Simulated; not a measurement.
# MoRh3: a trial structure relaxed, part 2 of 2

Where does MoRh3 go from the start given, structure reported for this formula (P6_3/mmc, No. 194)?

DFT PBE, scalar-relativistic, plane waves, PAW.

## (4) Full relaxation

input.yaml

```yaml
crystal:
  lattice:
    - [5.4953639517, 0.0, 0.0]
    - [-2.7476819759, 4.7591247852, 0.0]
    - [0.0, 0.0, 4.3758371305]
  atoms:
    - { symbol: Mo, position: [0.3333333333, 0.6666666667, 0.25] }
    - { symbol: Mo, position: [0.6666666667, 0.3333333333, 0.75] }
    - { symbol: Rh, position: [0.8328675936, 0.6657351871, 0.25] }
    - { symbol: Rh, position: [0.1671324064, 0.8328675936, 0.75] }
    - { symbol: Rh, position: [0.3342648129, 0.1671324064, 0.25] }
    - { symbol: Rh, position: [0.1671324064, 0.3342648129, 0.75] }
    - { symbol: Rh, position: [0.8328675936, 0.1671324064, 0.25] }
    - { symbol: Rh, position: [0.6657351871, 0.8328675936, 0.75] }
basis:
  ecutwfc: 420
kpoints:
  mp_grid: { grid: [12, 12, 8] }
hamiltonian:
  xc: pbe
scf:
  occupations: { method: gaussian, width: 0.1 }
output:
  forces: true
  stress: true
  eigenvalues: true
relax:
  adjacent_minimum: "off"
  f_tol: 0.01
  max_steps: 80
  cell: { stress_tol: 0.05 }
```

Launch:

```bash
$ dft run input.yaml --threads 1 --pin off --max-ram 2560MiB --backend cpu --events-out ev --progress --plain --runs-dir out
```

The program printed, cut to the lines that bear on the results:

```text
Warning: RAYON_NUM_THREADS=1 ignored (pool sized by the plan → 1); use --threads N
[...]
Pseudopotentials: kind: paw
Pseudopotential: Mo, paw, valence charge 14, recommended cutoff 420 eV (normal), Mo.paw
Pseudopotential: Rh, paw, valence charge 17, recommended cutoff 420 eV (normal), Rh.paw
Functional definition: PBE
[...]
Crystal: 8 atoms, lattice volume = 114.442 Å³
Basis set: ecut = 420 eV, 2253 PW (Γ), exchange–correlation on 80×80×60 points (8 copies of the dense FFT grid, shifted against one another)
Bands: 78, of which v1, the nominal top of the filled ones, is band 65 counted from 1 (64 counted from 0)
Symmetry: 24 space group operations
Space group: P63/mmc (ITA 194), of the structure as read, at distance tolerance 4.9e-5 Å
k-points: 95 of 1152
[...]
SCF iter   1: F=—  HF=-48331.449123 eV  |F-HF|=—  |Δ(HF+E_count)|=         —  Δρ=6.41e-3  dr2=1.19e-2  ethr=1.77e-3  ⟨swp⟩=5.3  Hψ=23828  notcnv=0
[...]
--- Relaxed structure (3 steps of the walk, 3 accepted, 1 SCFs on fresh bases) ---
  F+E_penalty+E_count = -48331.46124761 eV   max|allowed force component| = 8.929e-4 eV/Å   (the final SCF, on the basis selected at the relaxed cell)
  cell:  # Å, volume = 114.3248 Å³
    - [5.498120260721743, 2.8882040287480602e-11, 0.0]
    - [-2.749060130385884, 4.76151181883251, 0.0]
    - [0.0, 0.0, 4.366981410021541]
  atoms:
    - { symbol: Mo, position: [0.33333333333333326, 0.6666666666666666, 0.25] }
    - { symbol: Mo, position: [0.6666666666666665, 0.33333333333333326, 0.7500000000000001] }
    - { symbol: Rh, position: [0.8330320987645652, 0.6660641975291305, 0.25] }
    - { symbol: Rh, position: [0.16696790123543445, 0.8330320987645652, 0.7500000000000001] }
    - { symbol: Rh, position: [0.33393580247086924, 0.16696790123543462, 0.25] }
    - { symbol: Rh, position: [0.1669679012354346, 0.3339358024708693, 0.7500000000000001] }
    - { symbol: Rh, position: [0.8330320987645654, 0.16696790123543462, 0.25] }
    - { symbol: Rh, position: [0.6660641975291304, 0.8330320987645652, 0.7500000000000001] }
```

Run time: 84 s. Hardware: 1 thread of Intel Xeon 6975P-C (Granite Rapids), shared host; peak memory 0.9 GiB.

Relaxation path:

```
step  E - E(step 1) (eV/cell)  largest force component (eV/Å)  pressure (GPa)  volume (Å³)
   1                   0.0000                          0.0357           -0.32       114.44
   2                  -0.0006                          0.0223            0.37       114.16
   3                  -0.0009                          0.0009           -0.03       114.32
   4                  -0.0008                          0.0009           -0.03       114.32
```

Step 1 is the start. Step 4 repeats the geometry before it on a plane-wave basis chosen anew for that cell, so its energy need not be comparable with the rows above.

|  | before | after | change |
| --- | --- | --- | --- |
| a (Å) | 5.495 | 5.498 | +0.1 % |
| b (Å) | 5.495 | 5.498 | +0.1 % |
| c (Å) | 4.376 | 4.367 | -0.2 % |
| volume (Å³/atom) | 14.31 | 14.29 | -0.1 % |
| shortest distance (Å) | 2.700 | 2.698 | -0.1 % |
| space group (0.01 Å) | P6_3/mmc | P6_3/mmc | same |

Forces and stress were held to the start's 24 operations: a distortion of lower symmetry was not tested.

## (5) A further run, with the input changed

input.yaml

```yaml
crystal:
  lattice:
    - [5.4981202607, 0.0, 0.0]
    - [-2.7490601304, 4.7615118188, 0.0]
    - [0.0, 0.0, 4.36698141]
  atoms:
    - { symbol: Mo, position: [0.3333333333, 0.6666666667, 0.25] }
    - { symbol: Mo, position: [0.6666666667, 0.3333333333, 0.75] }
    - { symbol: Rh, position: [0.8330320988, 0.6660641975, 0.25] }
    - { symbol: Rh, position: [0.1669679012, 0.8330320988, 0.75] }
    - { symbol: Rh, position: [0.3339358025, 0.1669679012, 0.25] }
    - { symbol: Rh, position: [0.1669679012, 0.3339358025, 0.75] }
    - { symbol: Rh, position: [0.8330320988, 0.1669679012, 0.25] }
    - { symbol: Rh, position: [0.6660641975, 0.8330320988, 0.75] }
basis:
  ecutwfc: 420
kpoints:
  mp_grid: { grid: [1, 1, 1] }
hamiltonian:
  xc: pbe
scf:
  occupations: { method: gaussian, width: 0.1 }
  max_iter: 80
output:
  forces: true
  eigenvalues: true
  stress: true
```

Launch:

```bash
$ dft run input.yaml --threads 1 --pin off --max-ram 2560MiB --backend cpu --events-out ev --progress --plain --runs-dir out
```

The program printed, cut to the lines that bear on the results:

```text
Warning: RAYON_NUM_THREADS=1 ignored (pool sized by the plan → 1); use --threads N
[...]
[... 4 set-up lines as earlier in the session ...]
[...]
Crystal: 8 atoms, lattice volume = 114.325 Å³
Basis set: ecut = 420 eV, 2253 PW (Γ), exchange–correlation on 80×80×60 points (8 copies of the dense FFT grid, shifted against one another)
Bands: 78, of which v1, the nominal top of the filled ones, is band 65 counted from 1 (64 counted from 0)
[... 2 set-up lines as earlier in the session ...]
k-points: 1
[...]
SCF iter   1: F=—  HF=-48329.310233 eV  |F-HF|=—  |Δ(HF+E_count)|=         —  Δρ=7.44e-2  dr2=2.66e0  ethr=1.77e-3  ⟨swp⟩=5.0  Hψ=232  notcnv=0
[...]
SCF iter  10: F=-48328.718730 eV  HF=-48328.718730 eV  |F-HF|=9.58e-9  |Δ(HF+E_count)|=   8.53e-8  Δρ=5.98e-6  dr2=1.77e-8  ethr=7.69e-11  ⟨swp⟩=7.0  Hψ=271  notcnv=0
[...]
SCF converged after 10 iterations
Free energy (F): -48328.718730 eV
[...]
E sigma→0 (E₀):  -48328.687566 eV
Entropy (-TS):   -0.062329 eV (-7.791 meV/atom)
Fermi energy:    23.081989 eV
[...]
--- Forces (eV/Å), atoms counted from 1 ---
  atom   1  Mo     0.00000000     0.00000000     0.00000000
  atom   2  Mo    -0.00000000    -0.00000000     0.00000000
  atom   3  Rh    -0.00000000     0.60772515     0.00000000
  atom   4  Rh    -0.52630542     0.30386258     0.00000000
  atom   5  Rh    -0.52630542    -0.30386258     0.00000000
  atom   6  Rh     0.00000000    -0.60772515     0.00000000
  atom   7  Rh     0.52630542    -0.30386258     0.00000000
  atom   8  Rh     0.52630542     0.30386258     0.00000000
[...]
--- Stress (GPa, compression-positive) ---
        5.346161       0.000000       0.000000
        0.000000       5.346161       0.000000
        0.000000       0.000000      13.730800
  P = ⅓ Tr σ = 8.1410 GPa (81.410 kbar)
--- Band table (eV) ---
[...]
```

Run time: 0.73 s. Hardware: 1 thread of Intel Xeon 6975P-C (Granite Rapids), shared host; peak memory 0.34 GiB.

## (6) Checking the result

The program finished normally. That alone doesn't make the input a sound one.

In the input, kpoints.mp_grid.grid is [1, 1, 1]. Band dispersion is ignored when only one k-point is used.

To undo it: set kpoints.mp_grid.grid to [12, 12, 8].

```csv
run,ending,energy change,pressure (GPa),gap (eV),force (eV/Å),cycles,time
step 4,converged,0,0.0,0.00,0.00,-,84 s
altered,converged,+342.8 meV/atom,8.1,0.16,0.61,10,0.73 s
```

Changing the k-point mesh moves the energy by +342.8 meV/atom, and the pressure goes from 0.0 to 8.1 GPa, a gap of 0.16 eV opens on the mesh and the largest force goes from 0.00 to 0.61 eV/Å. The energy is not variational in the mesh, so the sign tells nothing. A gap read on a mesh depends on which points the mesh holds, and a coarse mesh shifts the density too.

## (7) Results

The summary covers parts 1 to 2. Changes of volume or cell count from the first structure of part 1.

Formation energies count from the elements, computed with the same settings in runs not shown here.

| quantity | value |
| --- | --- |
| cell | a = 5.498 Å, b = 5.498 Å, c = 4.367 Å, α = 90.00°, β = 90.00°, γ = 120.00° |
| space group | P6_3/mmc (No. 194) |
| volume | 14.29 Å³/atom |
| gap on the mesh | none (metal) |
| formation energy from the elements | -0.258 eV/atom |

**Reading.** The space group stayed P6_3/mmc, and from the first guess the volume went from 14.02 to 14.29 Å³/atom. With -0.26 eV/atom it lies under the elements, which doesn't yet make it stable against other compounds of them.
